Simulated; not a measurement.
## NaIn: distorted cells

Computed with DFT PBEsol, scalar-relativistic, plane waves, PAW.

Settings: cutoff 420 eV, Γ-centred mesh 10×10×10 on the computed 4-atom cell, Gaussian smearing of 0.10 eV; no spin polarisation.

Reference cell:

```
Na In
1.0
     0.00000    3.66600    3.66600
     3.66600    0.00000    3.66600
     3.66600    3.66600    0.00000
Na In
2 2
Direct
  0.00000 0.00000 0.00000
  0.25000 0.25000 0.25000
  0.50000 0.50000 0.50000
  0.75000 0.75000 0.75000
```

Each variant moves atoms of this cell by the vectors given, if any (Å), and then applies a symmetric strain (tensor components, Cartesian axes). The reference cell isn't relaxed at this level. Energies are per atom at zero smearing, counted from the lowest variant. Pressure is positive in compression.

1. strain (xx yy zz yz xz xy, %) -1.60 -1.60 -1.60 0.00 0.00 0.00
2. strain (xx yy zz yz xz xy, %) 0.33 0.33 0.33 0.00 0.00 0.00
3. strain (xx yy zz yz xz xy, %) -3.38 -3.38 -3.38 0.00 0.00 0.00
4. strain (xx yy zz yz xz xy, %) -2.55 -2.55 -2.55 0.00 0.00 0.00

Problem. Order the variants by energy, lowest first.

Solution. 2 (0.0 meV/atom), 1 (2.7 meV/atom), 4 (9.7 meV/atom), 3 (19.2 meV/atom).

Problem. Order them by pressure, highest first.

Solution. 3 (3.14 GPa), 4 (2.16 GPa), 1 (1.17 GPa), 2 (-0.46 GPa).

Run times: 4 timed runs behind this (PBEsol single point; inputs of 4 atoms) took 14 to 19 s of wall time each, on one thread (processor not recorded). Launch command: `dft run input.yaml --threads 1 --pin off --max-ram 1331MiB --backend cpu --events-out ev --progress --plain --runs-dir out`. The program was a development build.
